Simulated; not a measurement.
Input and command of a calculation (plane waves; scalar-relativistic PAW potentials unless the input names others):

```yaml
crystal:
  lattice:
    - [-2.355792, 2.355792, 1.3091016]
    - [2.355792, -2.355792, 1.3091016]
    - [2.355792, 2.355792, -1.3091016]
  atoms:
    - { symbol: In, position: [0.25, 0.75, 0.5] }
    - { symbol: Sb, position: [0.0, 0.0, 0.0] }
basis:
  ecutwfc: 420
kpoints:
  mp_grid: { grid: [22, 22, 22] }
hamiltonian:
  xc: lda
scf:
  occupations: { method: gaussian, width: 0.15 }
  max_iter: 60
output:
  forces: true
  eigenvalues: true
  stress: true
```

```bash
dft run input.yaml --threads 1 --pin off --max-ram 2560MiB --backend cpu --events-out ev --progress --plain --runs-dir out
```

Abridged log:
```
Pseudopotentials: kind: paw
Pseudopotential: In, paw, valence charge 13, recommended cutoff 420 eV (normal)
Pseudopotential: Sb, paw, valence charge 15, recommended cutoff 420 eV (normal)
Functional definition: SPW92
Crystal: 2 atoms, lattice volume = 29.061 Å³
Basis set: ecut = 420 eV, 557 PW (Γ)
Bands: 18, of which v1, the nominal top of the filled ones, is band 14 counted from 1 (13 counted from 0)
Symmetry: 8 space group operations
Space group: I-4m2 (ITA 119), of the structure as read, at distance tolerance 3.1e-5 Å
k-points: 834 of 10648 (time reversal used)
Initial density: superposition of atomic densities (neutral atoms: chi_scale 0, normalization atom), corrected by the library's trained network
Initial wavefunctions: pseudopotential atomic-orbital guess
Functional: x = slater, c = lda
SCF iter   1: F=—  HF=-11787.201064 eV  |F-HF|=—  |Δ(HF+E_count)|=         —  Δρ=1.35e-2  dr2=2.71e-2  ethr=1.77e-3  ⟨swp⟩=5.4  Hψ=71806  notcnv=0
SCF iter   2: F=—  HF=-11787.190005 eV  |F-HF|=—  |Δ(HF+E_count)|=   1.11e-2  Δρ=5.89e-3  dr2=4.80e-3  ethr=9.67e-5  ⟨swp⟩=2.5  Hψ=31745  notcnv=0
SCF iter   3: F=—  HF=-11787.188308 eV  |F-HF|=—  |Δ(HF+E_count)|=   1.70e-3  Δρ=7.60e-4  dr2=7.14e-5  ethr=1.72e-5  ⟨swp⟩=2.1  Hψ=22948  notcnv=0
SCF iter   4: F=—  HF=-11787.188320 eV  |F-HF|=—  |Δ(HF+E_count)|=   1.19e-5  Δρ=2.03e-4  dr2=1.52e-5  ethr=2.55e-7  ⟨swp⟩=2.0  Hψ=22188  notcnv=0
SCF iter   5: F=—  HF=-11787.188314 eV  |F-HF|=—  |Δ(HF+E_count)|=   5.86e-6  Δρ=3.63e-5  dr2=1.32e-7  ethr=5.42e-8  ⟨swp⟩=2.3  Hψ=23861  notcnv=0
SCF iter   6: F=-11787.188314 eV  HF=-11787.188314 eV  |F-HF|=7.55e-10  |Δ(HF+E_count)|=   1.98e-7  Δρ=3.50e-6  dr2=2.16e-9  ethr=3.57e-10  ⟨swp⟩=6.1  Hψ=67745  notcnv=0
SCF 1 converged in 6 iterations: F = -11787.188314 eV  dr2 = 2.16e-9
SCF converged after 6 iterations
Free energy (F): -11787.188314 eV
Harris-Foulkes:  -11787.188314 eV  (|F-HF|=7.55e-10)
Internal energy: -11787.183128 eV  (E = F + TS)
E sigma→0 (E₀):  -11787.185721 eV
Entropy (-TS):   -0.005186 eV (-2.593 meV/atom)
Fermi energy:    23.431173 eV
--- Forces (eV/Å), atoms counted from 1 ---
  atom   1  In     0.00000000     0.00000000     0.00000000
  atom   2  Sb     0.00000000     0.00000000     0.00000000
--- Stress (GPa, compression-positive) ---
      147.844508       0.000000       0.000000
        0.000000     147.844508       0.000000
        0.000000       0.000000     134.161274
  P = ⅓ Tr σ = 143.2834 GPa (1432.834 kbar)
```

Q: The run was meant for a cell not far from equilibrium. What should be changed?

A: The fault is a lattice far too small (lattice vectors times 0.800). Setting it back cures it. The run converged all the same, with an energy at zero smearing 2.9 eV/atom above the reference's, pressure 143.28 GPa, largest force 0.000 eV/Å, no gap on the mesh, so convergence alone doesn't show that an input is right. A reference run of the cell with lattice vectors -2.9447 2.9447 1.6364; 2.9447 -2.9447 1.6364; 2.9447 2.9447 -1.6364 Å and the atoms in their places converged with pressure -4.16 GPa, largest force 0.000 eV/Å, no gap on the mesh.

Time: 27 s on 1 thread of AMD EPYC 7R43 64-Core Processor (Zen 3) (shared host), peak memory 0.78 GiB.